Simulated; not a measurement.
A crystal relaxed with r2SCAN in a PAW code has space group Pm-3m (No. 221) and a = 4.100 Å.

| atom | site | x | y | z |
| --- | --- | --- | --- | --- |
| Rb | 1b | 0.5000 | 0.5000 | 0.5000 |
| Xx | 1a | 0.0000 | 0.0000 | 0.0000 |

With r2SCAN the valence top lies at R and the conduction bottom at X, 0.54 eV higher; the smallest vertical gap, at R, is 1.92 eV. With HSE06 the valence top lies at R and the conduction bottom at X, 0.34 eV higher; the smallest vertical gap, at R, is 1.83 eV. With PBE the valence top lies at R and the conduction bottom at X, 0.23 eV higher; the smallest vertical gap, at R, is 1.63 eV. Meshes: r2SCAN 6×6×6, HSE06 4×4×4, PBE 6×6×6. r2SCAN's ε∞ is 5.4 in all directions.

Problem. Which element is Xx?
A. Li
B. Ag
C. Cu
D. Au

Solution. D. Xx is Au: RbAu (Pm-3m) from a database structure. Rb has 8 Au at 3.55 Å; Au has 8 Rb at 3.55 Å.

(Simulation; spin polarisation is off.)

No spin-orbit coupling is included; it can move band edges with weight on the heavy atoms by tenths of an eV.

The meshes of the hybrids are coarse, so their gaps aren't converged to the digits shown.

Run times: 8 timed runs behind this (inputs of 2 atoms) took 0.93 to 30 s of wall time each (median 5.5 s), on 2 threads of Intel Xeon Platinum 8488C (Sapphire Rapids). For example: PBE band structure, 1.2 s; HSE06 single point, 22 s. Each time covers all that its run computed. The hosts were shared with other jobs. The program was a development build.
